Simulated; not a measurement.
**CoGe (P2_13), an elastic constant from a strain scan**

Theory: DFT PBEsol, scalar-relativistic, plane waves, PAW. Cutoff 420 eV, Γ-centred 10×10×10 k-points, Gaussian smearing of 0.15 eV. No spin polarisation. A magnetic state may lie lower. Energies are free energies at this smearing, counted from the undisturbed cell; pressure is positive in compression.

The starting cell (relaxed at this level; it needn't be the usual structure):

```
CELL_PARAMETERS angstrom
4.56754 0.00000 0.00000
0.00000 4.56754 0.00000
0.00000 0.00000 4.56754
ATOMIC_POSITIONS crystal
Co 0.13832 0.13832 0.13832
Co 0.36168 0.86168 0.63832
Co 0.63832 0.36168 0.86168
Co 0.86168 0.63832 0.36168
Ge 0.84006 0.84006 0.84006
Ge 0.65994 0.15994 0.34006
Ge 0.34006 0.65994 0.15994
Ge 0.15994 0.34006 0.65994
```

The cell is strained by ε times the Voigt pattern (0, 0, 0, 1, 0, 0) (xx, yy, zz, yz, xz, xy; engineering shear) with fractional coordinates fixed. The cell holds 8 atoms in V0 = 95.29 Å³. The stress column is τ = (1/V0) dE/dε, got from the stress tensor σ (compression positive) at each point as −det(1 + εP) σ : P(1 + εP)⁻¹, with P the pattern as a tensor.

```csv
ε,ΔE (meV/atom),τ (GPa)
-0.0175,1.206,-1.855
-0.0150,0.885,-1.590
-0.0125,0.614,-1.325
-0.0100,0.392,-1.060
-0.0050,0.097,-0.530
0.0000,0.000,0.000
0.0050,0.097,0.530
0.0100,0.392,1.060
0.0125,0.614,1.325
0.0150,0.885,1.590
0.0175,1.206,1.855
0.0200,?,?
```

Question: Which combination of elastic constants does this scan measure, and how large is it?

Answer: For small ε, τ = τ0 + Kε with K = pᵀCp, which for this pattern is C44 in the cubic axes. The parabola through τ at ε = -0.0050, 0 and 0.0050 has slope K = 106 GPa at zero. The energies per cell, E = NΔE, of the wider pair ε = ±0.0175 give K = 2[E(ε₊)/ε₊ − E(ε₋)/ε₋]/[(ε₊ − ε₋)V0] = 106 GPa, in agreement. These are clamped-ion values.

Question: Predict the withheld row at ε = 0.0200 from the harmonic law, and compare.

Answer: ΔE = V0(τ0 ε + Kε²/2)/N = 1.576 meV/atom and τ = 2.12 GPa. The calculation gives 1.575 meV/atom and 2.12 GPa, a miss of 0.01 meV/atom at most, so the harmonic law still holds here.

Forces appear on the atoms along this scan, and letting them relax would lower the energy and soften the response. In a metal these slopes depend on the k mesh and the smearing.

Timing: 7 of the runs behind this (PBEsol single point; inputs of 8 atoms) took 29 to 65 s of wall time each (median 46 s), on 2 threads of Arm Neoverse V1 or Intel Xeon 6975P-C (Granite Rapids). Launch command: `dft run input.yaml --threads 2 --pin off --max-ram 5120MiB --backend cpu --events-out ev --progress --plain --runs-dir out`. The hosts were shared, so the times are rough. The program was a development build.
